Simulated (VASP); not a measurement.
Write the native input for VASP 6.6.1 that does the following.

```yaml
Task: single point
Functional: PBE
Potentials_or_basis: VASP PAW PBE potentials, release 64 (Nb_sv, H)
Cutoff: 520 eV
k_mesh: 6 × 6 × 6
Occupations: gaussian, width 0.1 eV
Spin: no spin polarisation
Dipole_correction: no
Further_INCAR_settings: ALGO = Fast; EDIFF = 1e-06; NBANDS = 14
```

The structure of NbH2 lies in POSCAR:

```
NbH2
1.0
    0.0000000000      2.2815000000      2.2815000000
    2.2815000000      0.0000000000      2.2815000000
    2.2815000000      2.2815000000      0.0000000000
Nb H
1 2
Direct
    0.0000000000      0.0000000000      0.0000000000
    0.2500000000      0.2500000000      0.2500000000
    0.7500000000      0.7500000000      0.7500000000
```

The input as run:

INCAR

```
ALGO     = Fast           # electronic algorithm
EDIFF    = 1E-6           # SCF threshold, eV
ENCUT    = 520            # plane-wave cutoff, eV
GGA      = PE             # functional
ISIF     = 2              # what is computed and relaxed
ISMEAR   = 0              # smearing method
LASPH    = True           # aspherical terms in the spheres
LCHARG   = False          # write CHGCAR
LREAL    = False          # projectors in reciprocal space
LWAVE    = False          # write WAVECAR
NBANDS   = 14             # bands
NELM     = 100            # most SCF steps
PREC     = Accurate       # precision mode
SIGMA    = 0.1            # smearing width, eV
```

KPOINTS

```
k-points
0
Gamma
  6 6 6
```

Potentials or basis: VASP PAW PBE potentials, release 64 (Nb_sv, H).

Launch:

```console
$ cat potpaw_PBE.64/Nb_sv/POTCAR potpaw_PBE.64/H/POTCAR > POTCAR
$ mpirun -np 1 vasp_std > vasp.out
```

It gave:

| Quantity | Value |
| --- | --- |
| Pressure | -1.1 GPa |
| Band gap on the k mesh | none (metal or under the smearing width) |

Caveat: the k mesh is coarse (spacing up to 0.40 Å⁻¹), so the values aren't converged.

Run time: 6.7 s on 1 thread of Intel(R) Xeon(R) Platinum 8559C (Emerald Rapids) (shared host), peak memory 0.13 GiB.
